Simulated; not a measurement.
Structures of BiTe3: which is lowest?

Plane-wave DFT with scalar-relativistic PAW potentials, cutoff 500 eV, Γ-centred meshes chosen by cell and gap, Gaussian smearing with energies taken to zero width. Every cell was relaxed (cell and atoms) in a run of its own, within the symmetry of its start. Functional: r2SCAN.

Relaxed structures (starts from databases or built by putting these elements on another compound's sites):
A. R3m, 4 atoms in the computed cell, a = 4.300 Å, c = 24.774 Å; sites (symmetry × multiplicity) Bi 3m × 3, Te 3m × 3 + 3m × 3 + 3m × 3; start: database
B. Pm-3m, 4 atoms in the computed cell, a = 4.896 Å; sites (symmetry × multiplicity) Bi m-3m × 1, Te 4/mm.m × 3; start: built

Q: Rank them by energy. Could pressure change the order?

A:
```tsv
structure	group	E − E(lowest) (meV/atom)	V (Å³/atom)	gap on mesh (eV)
A	R3m	0.0	33.06	0.00
B	Pm-3m	356	29.34	0.00
```

A is lowest, 356 meV/atom under B. B is denser by 3.72 Å³/atom, so pressure favours it: ΔE/ΔV, with ΔE in eV and 1 eV/Å³ = 160.2 GPa, gives about 15 GPa for equal enthalpy if both cells were rigid; at such pressures compression changes ΔV much, so this is a scale only. Other structures may lie lower than all of these, and vibrations aren't counted.

Spin-orbit coupling is left out, which matters for the bands of heavy elements. For Tl, Pb and Bi spin-orbit coupling shifts energies too.

Timing: one of the runs behind this, the r2SCAN cell relaxation (4 atoms in its input), took 67 s of wall time on one thread of Intel Xeon 6975P-C (Granite Rapids), with a peak memory of 0.75 GiB. The command was `dft run input.yaml --threads 1 --pin off --max-ram 3072MiB --backend cpu --events-out ev --progress --plain --runs-dir out`. The host was shared with other jobs. The program was a development build.
